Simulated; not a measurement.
## In₂Au, a database entry at a rescaled volume

```xyz
3
Lattice="0.0000 3.2968 3.2968 3.2968 0.0000 3.2968 3.2968 3.2968 0.0000" Properties=species:S:1:pos:R:3 pbc="T T T"
Au    0.0000    0.0000    0.0000
In    1.6484    1.6484    1.6484
In    4.9452    4.9452    4.9452
```

Method: PBE, no spin polarisation; PAW, plane waves to 420 eV, 9×9×9 Γ-centred mesh, fermi-dirac occupations (width 0.1 eV), atoms fixed.

Q: What is the formation energy?

A: -0.24 eV an atom against the elements' usual phases (free molecules for gases, crystals otherwise, with no correction for O₂ or N₂), so it is bound against them; other compounds may still compete. Relaxing would lower it.

Q: Describe some of the short contacts.

A: Au–In at 2.86 Å: least valence density 0.29 e/Å³ and ELF 0.29 there. In–In at 3.30 Å: least valence density 0.14 e/Å³ and ELF 0.27 there. These are pseudo-fields; inside the PAW spheres they differ from the all-electron ones.

Q: Is the cell too large or too small?

A: The pressure is 2.7 GPa (compression positive), so with the atoms held at these fractions the cell would first expand.

Q: What happens at the Fermi level?

A: It is a metal, with about 1 states/eV a cell as the mean within 0.25 eV of the Fermi level, mostly In p (63 %) and In s (20 %).

Q: Which element gives electrons and which takes them?

A: Bader charges in e: In +0.52, Au -1.03. In the mean In gives up most and Au takes most.

Origin: a database entry at a rescaled volume.

Run time: the run behind this (3 atoms in its input) took 22 s on one thread (processor not recorded). The program was a development build.
